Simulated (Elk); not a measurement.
GaP under changes of volume

One of the cells (20.240 Å³/atom); the others are scaled copies at fixed shape and fractional positions:

```
CELL_PARAMETERS angstrom
0.00000 2.72525 2.72525
2.72525 0.00000 2.72525
2.72525 2.72525 0.00000
ATOMIC_POSITIONS crystal
Ga 0.00000 0.00000 0.00000
P 0.75000 0.75000 0.75000
```

```yaml
Program: Elk 11.2.3 (patched build)
Functional: PBE
Potentials_or_basis: APW+lo converged
rgkmax: 10
k_mesh: 8 × 8 × 8
Occupations: fermi-dirac, width 0.05 eV
Spin: no spin polarisation
```

| volume (Å³/atom) | energy over the lowest point (meV/atom) | gap on the mesh (eV) |
| --- | --- | --- |
| 19.026 | 45.72 | 1.52 |
| 19.431 | 26.62 | 1.57 |
| 19.836 | 13.03 | 1.61 |
| 20.240 | 4.39 | 1.64 |
| 20.645 | ? | ? |
| 21.050 | 0.00 | 1.51 |
| 21.455 | 3.39 | 1.35 |

**Question.** What does the run at 20.645 Å³/atom give?

**Answer.** Energy over the lowest point 0.19 meV/atom; gap on the mesh 1.62 eV.

Worked out: A Birch-Murnaghan fit of order 3 (a polynomial in V^(-2/3)) to the other rows has its minimum at 20.87 Å³/atom with B0 = V·E''(V) = 77 GPa and B' = 4.4. It gives 0.19 meV/atom at 20.645 Å³/atom, against the run's 0.19. A parabola through the other rows of the gap, of slope -3.42 eV per unit of ln V there, gives 1.58 eV, against the run's 1.62.

Energies are extrapolated to zero smearing.

Caveats: some core charge leaks from the spheres.

A mesh can miss the band edges. Spin-orbit coupling on Ga is left out.

Timing: 7 timed runs behind this (PBE equation of state; inputs of 2 atoms) took 72 to 89 s of wall time each (median 79 s), on 4 threads of Arm Neoverse V2. Launch command: `OMP_NUM_THREADS=4 elk`. The hosts were shared with other jobs.
